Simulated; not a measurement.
KFeF₃: a run of the program with trial settings.

```yaml
crystal:
  lattice:
    - [4.16531, 0.0, 0.0]
    - [0.0, 4.16531, 0.0]
    - [0.0, 0.0, 4.16531]
  atoms:
    - { symbol: K, position: [0.0, 0.0, 0.0] }
    - { symbol: Fe, position: [0.5, 0.5, 0.5], spin: 3.77 }
    - { symbol: F, position: [0.0, 0.5, 0.5] }
    - { symbol: F, position: [0.5, 0.0, 0.5] }
    - { symbol: F, position: [0.5, 0.5, 0.0] }
basis:
  ecutwfc: 360
kpoints:
  mp_grid: { grid: [4, 4, 4] }
hamiltonian:
  xc: pbe
  dispersion: d3bjatm
  pseudopotentials: { kind: nc }
scf:
  occupations: { method: gaussian, width: 0.1 }
  lower_state_search: "off"
output:
  forces: true
  stress: true
  eigenvalues: true
  populations: true
magnetization:
  spin_polarized: true
```

Command:

```bash
dft run input.yaml --threads 1 --pin off --max-ram 1331MiB --backend cpu --events-out ev --progress --plain --runs-dir out
```

From the log (HF is the Harris–Foulkes energy, dr2 the density residual in eV):

```text
Warning: basis.ecutwfc = 360 eV is below the records' recommended 1320 eV, and the density's cutoff is lower with it unless basis.ecutrho_ratio is high enough to keep the records' density cutoff: compare with a run at a higher cutoff
Pseudopotential: K, nc, valence charge 9, recommended cutoff 850 eV (normal)
Pseudopotential: Fe, nc, valence charge 16, recommended cutoff 1224.512381 eV (normal)
Pseudopotential: F, nc, valence charge 7, recommended cutoff 1320 eV (normal)
Crystal: 5 atoms, lattice volume = 72.267 Å³
Basis set: ecut = 360 eV, 1141 PW (Γ), exchange–correlation on 54×54×54 points (8 copies of the dense FFT grid, shifted against one another)
Bands: 30, of which v1, the nominal top of the filled ones, is band 23 counted from 1 (22 counted from 0)
Symmetry: 48 space group operations
Space group: Pm-3m (ITA 221), of the structure as read, at distance tolerance 4.2e-5 Å
k-points: 10 of 64
Initial density: superposition of atomic densities
Starting moments: Σ|m| = 3.77 μB on 1 of 5 sites
SCF iter   1: HF=-6180.151133 eV  Δρ=4.33e-1 (↑4.33e-1 ↓3.04e-1) dr2=2.02e2  dr2_m=1.17e1  M=2.030 μB ∫|m|=2.604 μB
spin=Collinear: Kerker preconditioning applied to the charge; magnetization (m = ρ↑ − ρ↓) channel mixes plain (no charge-response kernel on spin).
SCF iter   2: HF=-6135.839651 eV  Δρ=2.70e-1 (↑2.70e-1 ↓1.68e-1) dr2=4.64e1  dr2_m=6.43e0  M=1.607 μB ∫|m|=1.917 μB
SCF iter   3: HF=-6120.321321 eV  Δρ=1.21e-1 (↑1.21e-1 ↓5.35e-2) dr2=3.33e0  dr2_m=2.54e0  M=1.967 μB ∫|m|=2.073 μB
SCF iter   4: HF=-6119.662391 eV  Δρ=6.62e-2 (↑6.62e-2 ↓3.81e-2) dr2=8.81e-1  dr2_m=1.19e0  M=1.988 μB ∫|m|=2.059 μB
   ...
SCF iter  17: HF=-6119.644414 eV  Δρ=3.72e-5 (↑3.30e-5 ↓3.72e-5) dr2=2.18e-6  dr2_m=1.45e-7  M=1.500 μB ∫|m|=1.554 μB
SCF iter  18: HF=-6119.644422 eV  Δρ=1.21e-5 (↑9.43e-6 ↓1.21e-5) dr2=1.99e-7  dr2_m=1.31e-8  M=1.500 μB ∫|m|=1.554 μB
SCF iter  19: F=-6119.644423 eV  HF=-6119.644423 eV  Δρ=1.72e-6 (↑1.72e-6 ↓1.43e-6) dr2=1.09e-8  dr2_m=2.30e-10  M=1.500 μB ∫|m|=1.554 μB
the search or the solves at the SCF's close seem to have found levels that the self-consistency loop had missed (the run counts 2). By its estimate they hold under 1e-12 electrons; where the run keeps them, the occupations were computed again with them
SCF 1 converged in 19 iterations: F = -6119.644423 eV  dr2 = 1.09e-8
SCF converged after 19 iterations
Magnetization: 1.5000 μB (23.7500 up, 22.2500 down)
Absolute magnetization: 1.5544 μB (∫|ρ↑−ρ↓|)
Per-site moments (μB) at R_I (Å): [(-0.0006, 1.2149), (1.1981, 0.8590), (0.0266, 0.8590), (0.0266, 0.8590), (0.0266, 0.8590)]
Free energy (F): -6119.644423 eV
E sigma→0 (E₀):  -6119.633658 eV
Entropy (-TS):   -0.021529 eV (-4.306 meV/atom)
Fermi energy:    8.648191 eV
--- Forces (eV/Å), atoms counted from 1 ---
  atom   1  K     -0.00000000     0.00000000     0.00000000
  atom   2  Fe     0.00000000     0.00000000     0.00000000
  atom   3  F      0.00000000    -0.00000000     0.00000000
  atom   4  F     -0.00000000    -0.00000000     0.00000000
  atom   5  F     -0.00000000    -0.00000000    -0.00000000
--- Stress (GPa, compression-positive) ---
        7.295656      -0.000000       0.000000
        0.000000       7.295656       0.000000
        0.000000       0.000000       7.295656
  P = ⅓ Tr σ = 7.2957 GPa (72.957 kbar)
```

Settings here are deliberately varied, not converged.

Wall time of the runs with 5 atoms in the input: PBE+D3(BJ)+ATM single point, 9.9 s; PBE single point, 11 s. They ran on one thread (processor not recorded). The times give a sense of scale, and aren't a controlled comparison. The program was a development build.
